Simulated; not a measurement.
A plane-wave DFT run (scalar-relativistic PAW potentials unless the input names others): input and command.

```yaml
crystal:
  lattice:
    - [0.0, -2.9887688397, -2.9887688397]
    - [0.0, 2.9887688397, -2.9887688397]
    - [5.9775376794, 0.0, 0.0]
  atoms:
    - { symbol: Sn, position: [0.5188204585, 0.5188204585, 0.5] }
    - { symbol: Sn, position: [-0.0188204585, -0.0188204585, 0.0] }
    - { symbol: Se, position: [0.4926170856, 0.4926170856, 0.0] }
    - { symbol: Se, position: [0.0073829144, 0.0073829144, 0.5] }
basis:
  ecutwfc: 420
kpoints:
  mp_grid: { grid: [8, 8, 6] }
hamiltonian:
  xc: pbe
  dispersion: d3bj
  hubbard: { sites: [{ species: Sn, l: f, u_eff: 4.0 }] }
scf:
  occupations: { method: gaussian, width: 0.05 }
  max_iter: 60
output:
  forces: true
  eigenvalues: true
  stress: true
```

```bash
dft run input.yaml --threads 2 --pin off --max-ram 5120MiB --backend cpu --events-out ev --progress --plain --runs-dir out
```

Problem. Will this input run?

Solution. The program refuses it, because of a U on a shell that isn't there (hamiltonian.hubbard: not typed → {"sites": [{"species": "Sn", "l": "f", "u_eff": 4.0}]}). Without that key it is accepted.

Abridged log:
```
Error: inconsistent input (hamiltonian.hubbard.sites[].l, hamiltonian.hubbard.sites[].shell): the file of Sn doesn't list 4f, and it can't be added: PBE doesn't bind the shell 4f of the free atom, whose level lies at +1.05 eV. Type an atom or ion with it (hamiltonian.pseudopotentials.projection_atoms), take another file or name another shell
```